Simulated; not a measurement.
## Notes on CsCuO

```
CELL_PARAMETERS angstrom
2.99101 5.19105 0.00000
2.99101 -5.19105 0.00000
0.00000 0.00000 -5.15758
ATOMIC_POSITIONS crystal
O 0.87390 0.12610 0.75000
O 0.12610 0.87390 0.25000
Cu 0.00000 0.00000 0.00000
Cu 0.00000 0.00000 0.50000
Cs 0.32850 0.67150 0.75000
Cs 0.67150 0.32850 0.25000
```

Single point with PBE, with U_eff = 2.4 eV on Cu d (all-electron-ortho-atomic projectors), collinear spin. Cutoff 420 eV, PAW datasets, 4×4×4 Γ-centred k mesh, fermi-dirac filling (width 0.1 eV).

The state carries no moments; the state need not be the lowest.

**Stress.** The pressure is 0.5 GPa (compression positive), so with the atoms held at these fractions the cell is close to zero pressure.
**Charges.** Bader charges in e: Cs +0.79, Cu +0.36, O -1.15. In the mean Cs gives up most and O takes most.
**Forces.** The largest is on Cs5 (and as large on other atoms): 0.26 eV/Å, components (0.00, -0.26, 0.00). It makes 99° with the line to a nearest neighbour, O1 at 3.03 Å.
**Contacts.** O–Cu at 1.84 Å: least valence density 0.86 e/Å³ and ELF 0.26 there. Cs–O at 3.03 Å: least valence density 0.12 e/Å³ and ELF 0.07 there, a closed-shell (ionic or weak) contact. These are pseudo-fields; inside the PAW spheres they differ from the all-electron ones.
**Electronic structure.** The gap is 1.45 eV, indirect or between spins (the least direct gap found is 1.45 eV). A semilocal functional usually gives too small a gap.

Origin: a database entry at a rescaled volume. Caveats: the input typed no starting moments.

Run time: the run behind this (6 atoms in its input) took 94 s of wall time on one thread (processor not recorded). The program was a development build.
